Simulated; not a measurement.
**Does relaxation matter for the field gradients of P2O5?**

Start: an entry of the Crystallography Open Database (COD), taken as it stands.

Space group Pnma (No. 62); a = 9.2300, b = 4.9400, c = 7.1800 Å.

```
site  Wyckoff  site symmetry       x       y       z
  P1       4c            .m.  0.7411  0.2500  0.2082
  P5       4c            .m.  0.9011  0.2500  0.8433
  O9       4c            .m.  0.8628  0.2500  0.3453
 O13       4c            .m.  0.7809  0.2500  0.9965
 O17       8d              1  0.6378  0.9992  0.2167
 O25       4c            .m.  0.0530  0.2500  0.9110
```

One atom of each set is listed.

The numbers come from a DFT calculation (PBE, plane waves and PAW, scalar-relativistic, 420 eV cutoff, Γ-centred 3×5×4 k-points, Fermi–Dirac smearing 0.01 eV).

The largest force at the start is 3.8 eV/Å. Relaxing the ions at fixed cell moves them by 0.129 Å at most (atom 16, O) and 0.083 Å rms. End positions:

P1 (0.7388, 0.2500, 0.2010)
P5 (0.9039, 0.2500, 0.8406)
O9 (0.8580, 0.2500, 0.3331)
O13 (0.7720, 0.2500, 0.9826)
O17 (0.6307, 0.9983, 0.2072)
O25 (0.0526, 0.2500, 0.9117)

| site | moved (Å) | first shell before | first shell after | V_zz before (10²¹ V/m²) | η before |
| --- | --- | --- | --- | --- | --- |
| P1 | 0.056 | 4 O at 1.49–1.56 Å | 4 O at 1.45–1.60 Å | -5.14 | 0.09 |
| P5 | 0.032 | 4 O at 1.48–1.57 Å | 4 O at 1.46–1.59 Å | -6.45 | 0.21 |
| O9 | 0.098 | 1 P at 1.49 Å | 1 P at 1.45 Å | 9.19 | 0.11 |
| O13 | 0.129 | 2 P at 1.56 Å, angle 148° | 2 P at 1.59–1.60 Å, angle 141° | 15.39 | 0.14 |
| O17 | 0.095 | 2 P at 1.56–1.57 Å, angle 141° | 2 P at 1.59 Å, angle 138° | 15.14 | 0.21 |
| O25 | 0.006 | 1 P at 1.48 Å | 1 P at 1.46 Å | 9.37 | 0.12 |

Problem. How do the gradients change?

Solution. 

| site | V_zz after | η after | change of V_zz |
| --- | --- | --- | --- |
| P1 | -5.97 | 0.05 | -0.83 |
| P5 | -6.82 | 0.18 | -0.37 |
| O9 | 7.51 | 0.15 | -1.68 |
| O13 | 15.02 | 0.27 | -0.37 |
| O17 | 15.05 | 0.30 | -0.09 |
| O25 | 8.53 | 0.16 | -0.84 |

The largest change of V_zz is on O9, from 9.19 to 7.51. In per cent, |V_zz| changes by +6 to +16 on P, -18 to -1 on O (all sites that start above 0.5). Forces this large mark an entry whose positions are poorly determined or wrongly transcribed.

Before: At this cell the principal stresses reach 6 GPa in size with PBE, which can matter for small gradients. The database positions are far from the calculated equilibrium, so these values describe the entry as written and may be far from the real compound's.
After: The database positions were far from equilibrium, so the relaxed structure may not be the compound's real one.

Time and hardware: of two timed runs behind this (inputs of 28 atoms), the shorter needed 39 s of wall time and the longer 3.3 min, on 4 threads of Arm Neoverse N1. Launch command: `dft run input.yaml --threads 4 --pin off --max-ram 8192MiB --backend cpu --events-out ev --progress --plain --runs-dir out`. The hosts were shared, and the program was a development build.
